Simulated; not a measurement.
# TiAu: levels with and without spin–orbit coupling

```yaml
crystal:
  lattice:
    - [3.25400, 0.00000, 0.00000]
    - [0.00000, 3.25400, 0.00000]
    - [0.00000, 0.00000, 3.25400]
  atoms:
    - { symbol: Ti, position: [0.50000, 0.50000, 0.50000] }
    - { symbol: Au, position: [0.00000, 0.00000, 0.00000] }
```

Atom numbers follow the list: Ti1, Au2.

The cell is COD entry 1510312, as deposited and not checked against the literature; nothing was relaxed.

Spin polarisation is left out, and whether a magnetic state lies lower isn't shown here.

Levels of theory: DFT, PBE, all-electron LAPW, scalar-relativistic; DFT, PBE, all-electron LAPW, Dirac equation with spin-orbit coupling.

The runs use a Γ-centred 10×10×10 k mesh, Fermi–Dirac smearing of 0.08 eV, basis error target 1 meV/atom, no spin polarisation.

Levels between -6 and 2 eV, each run counted from its own valence-band top where it has a gap, else its Fermi level. Scalar levels are listed once for both spins; with the coupling every spinor state is counted. Levels near the edges of the range can cross them.

(1) At Γ (0.000, 0.000, 0.000) the scalar-relativistic levels are -4.34 (×3), 0.28 (×2), 1.95 (×3). What are they with spin–orbit coupling?

(2) At M (0.500, 0.500, 0.000) the scalar-relativistic levels are -5.15 (×2), -3.33, -2.05, -0.31 (×2), 0.71, 1.93 (×2). What are they with spin–orbit coupling?

(3) At R (0.500, 0.500, 0.500) the scalar-relativistic levels are -5.68 (×3), -3.28 (×2), -1.88 (×3). What are they with spin–orbit coupling?

## Answers

(1) -4.48 (×4), -3.76 (×2), 0.30 (×4), 1.91 (×4).

(2) -5.29 (×2), -4.92 (×2), -3.22 (×2), -2.00 (×2), -0.76 (×2), -0.01 (×2), 0.73 (×2), 1.89 (×2), 2.00 (×2).

(3) -5.22 (×2), -3.14 (×4), -2.37 (×2), -1.70 (×4).

Of two timed runs behind this (inputs of 2 atoms), the shorter took 30 s of wall time and the longer 3.3 min, on one thread of AMD EPYC 7R13 (Zen 3), where recorded. Launch command: `dft run input.yaml --threads 1 --pin off --max-ram 2048MiB --backend cpu --events-out ev --progress --plain --runs-dir out`. Some hosts were shared, and the program was a development build.
